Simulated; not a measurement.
PdPt: relaxation of cell and atoms with LDA

PdPt:

```
Pt Pd
1.0
     1.38340    0.79871    4.56037
    -1.38340    0.79871    4.56037
     0.00000   -1.59741    4.56037
Pt Pd
1 1
Cartesian
  0.0000 0.0000 6.8406
  0.0000 0.0000 0.0000
```

The cell comes from a database or a generator and needn't be the stable form of this composition.

- Program: an electronic-structure code
- Task: relaxation of cell and atoms
- Functional: LDA
- Potentials or basis: built-in PAW
- Cutoff: 420 eV (not typed: the program's choice for these potentials)
- k mesh: 11 × 11 × 11
- Occupations: fermi-dirac, width 0.05 eV
- Spin: no spin polarisation

```yaml
Relaxed_volume: 14.41 Å³/atom
Relaxed_cell: a = 4.727 Å, b = 4.727 Å, c = 4.727 Å, α = 33.61°, β = 33.61°, γ = 33.61°
Space_group_after_relaxing_to_0.05_Å: R-3m (No. 166)
Energy_gained_by_relaxing: 26.7 meV/atom
Ionic_steps: 5
Pressure_after_relaxing: 0.0 GPa
Band_gap_on_the_k_mesh: none (metal or under the smearing width)
```

The path:
```tsv
step	energy change (eV)	largest force (eV/Å)	volume (Å³)
1	0.0000	0.0000	30.23
2	-0.0522	0.0000	29.03
3	-0.0537	0.0000	28.79
4	-0.0538	0.0000	28.82
5	-0.0534	0.0000	28.82
```

Final structure:
```yaml
crystal:
  lattice:
    - [1.36650, 0.78895, 4.45539]
    - [-1.36650, 0.78895, 4.45539]
    - [0.00000, -1.57790, 4.45539]
  atoms:
    - { symbol: Pt, position: [0.50000, 0.50000, 0.50000] }
    - { symbol: Pd, position: [0.00000, 0.00000, 0.00000] }
```

Levels at points of the mesh, in eV from the Fermi level:
| k point | band 14 | band 15 | band 16 | band 17 | band 18 | band 19 | band 20 | band 21 | band 22 |
| --- | --- | --- | --- | --- | --- | --- | --- | --- | --- |
| (0.00, 0.00, 0.00) | -3.27 | -3.27 | -1.46 | -1.46 | 0.06 | 0.06 | 0.16 | 6.92 | 14.98 |

Run time: 16 s on 2 threads of Arm Neoverse V2 (shared host), peak memory 0.38 GiB.

Caveat: the plane-wave basis is chosen anew once the cell has moved, so the energies of steps on either side of that aren't comparable; the PAW data sets come from PBE, with cores solved anew for the run's functional, which leaves a small shift of forces and pressure. The run has no spin-orbit coupling, so splittings on Pt are missing.
